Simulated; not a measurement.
# In$_{2}$O$_{3}$ (R-3c), clamped-ion strain scan

All numbers below come from an electronic-structure code, DFT LDA, scalar-relativistic, plane waves, PAW. The runs took a 420 eV cutoff, a Γ-centred 6×6×6 mesh and Gaussian smearing (0.05 eV). No spin polarisation. Energies are free energies at this smearing, counted from the undisturbed cell; pressure is positive in compression.

Reference structure (relaxed at this level; this form isn't the usual structure):

```
In O
1.0
     2.73089    1.57668    4.79072
    -2.73089    1.57668    4.79072
     0.00000   -3.15336    4.79072
In O
4 6
Direct
  0.35768 0.35768 0.35768
  0.14232 0.14232 0.14232
  0.64232 0.64232 0.64232
  0.85768 0.85768 0.85768
  0.54553 0.95447 0.25000
  0.25000 0.54553 0.95447
  0.95447 0.25000 0.54553
  0.45447 0.04553 0.75000
  0.75000 0.45447 0.04553
  0.04553 0.75000 0.45447
```

The cell is strained by ε times the Voigt pattern (0, 1, 0, 0, 0, 0) (xx, yy, zz, yz, xz, xy; engineering shear) with fractional coordinates fixed.

```
      ε  ΔE (meV/atom) stress summed along the pattern (GPa, tension positive) pressure (GPa) gap on the mesh (eV)
-0.1500          413.7                                                   -84.50            50.3                  1.59
-0.1125          212.5                                                   -55.51            32.9                  1.61
-0.0750           86.3                                                   -32.46            19.2                  1.56
-0.0375           19.8                                                   -14.23             8.4                  1.46
 0.0000            0.0                                                     0.00             0.0                  1.29
 0.0375           16.6                                                    10.94            -6.5                  1.00
 0.0750           60.7                                                    19.12           -11.5                  0.70
 0.1125          125.2                                                    25.07           -15.2                  0.45
 0.1312          163.1                                                    27.34           -16.7                  0.35
 0.1500          204.2                                                    29.23           -18.0                  0.27
```

Timing: 10 of the runs behind this (LDA single point; inputs of 10 atoms) needed 23 to 38 s of wall time each (median 32 s), on 2 threads of Intel Xeon at 2.5 GHz (Skylake/Cascade Lake). Launch command: `dft run input.yaml --threads 2 --pin off --max-ram 5120MiB --backend cpu --events-out ev --progress --plain --runs-dir out`. The hosts were shared with other jobs. The program was a development build.
